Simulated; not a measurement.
AlRu: one input, then a changed one

The cell is COD entry 1527371, as deposited and not checked against the literature; nothing was relaxed.

First run: DFT, r2SCAN, PAW with the program's default frozen-core files, scalar-relativistic.

Command: `dft run input.yaml --threads 1 --pin off --max-ram 2048MiB --backend cpu --events-out ev --progress --plain --runs-dir out` The run took about 4.9 s on 1 thread of a shared machine.

```yaml
crystal:
  lattice:
    - [2.9916, 0.0, 0.0]
    - [0.0, 2.9916, 0.0]
    - [0.0, 0.0, 2.9916]
  atoms:
    - { symbol: Al, position: [0.0, 0.0, 0.0] }
    - { symbol: Ru, position: [0.5, 0.5, 0.5] }
kpoints:
  mp_grid: { grid: [12, 12, 12] }
  band_path:
    path:
      - [0.0, 0.0, 0.0]
      - [0.0, 0.5, 0.0]
      - [0.5, 0.5, 0.0]
      - [0.0, 0.0, 0.0]
      - [0.5, 0.5, 0.5]
      - [0.0, 0.5, 0.0]
      - [0.5, 0.5, 0.5]
      - [0.5, 0.5, 0.0]
    npoints: 5
scf:
  occupations: { method: fermi_dirac, width: 0.05 }
hamiltonian:
  xc: r2scan
  pseudopotentials: { kind: paw }
output:
  forces: true
  stress: true
  eigenvalues: true
  efg: { contact_densities: true }
  write_density: true
  write_potential: true
  elf: true
  volumetric_format: npy
```

Result: converged; pressure -2.12 GPa; 6 SCF iterations.

Spin polarisation is left out, and whether a magnetic state lies lower isn't shown here.

The input is then changed:

```diff
@@ -8,5 +8,5 @@
     - { symbol: Ru, position: [0.5, 0.5, 0.5] }
 kpoints:
-  mp_grid: { grid: [12, 12, 12] }
+  mp_grid: { grid: [6, 6, 6] }
   band_path:
     path:
@@ -25,4 +25,5 @@
   xc: r2scan
   pseudopotentials: { kind: paw }
+  hubbard: { sites: [{ species: Ru, l: d, u_eff: 4.0 }], double_counting: amf }
 output:
   forces: true
@@ -30,7 +31,5 @@
   eigenvalues: true
   efg: { contact_densities: true }
-  write_density: true
-  write_potential: true
-  elf: true
-  volumetric_format: npy
+basis:
+  ecutwfc: "29.4 Ry"
```

(1) Predict the outcome of the changed run.

Answers

(1) It converged; pressure -0.15 GPa; 8 SCF iterations.
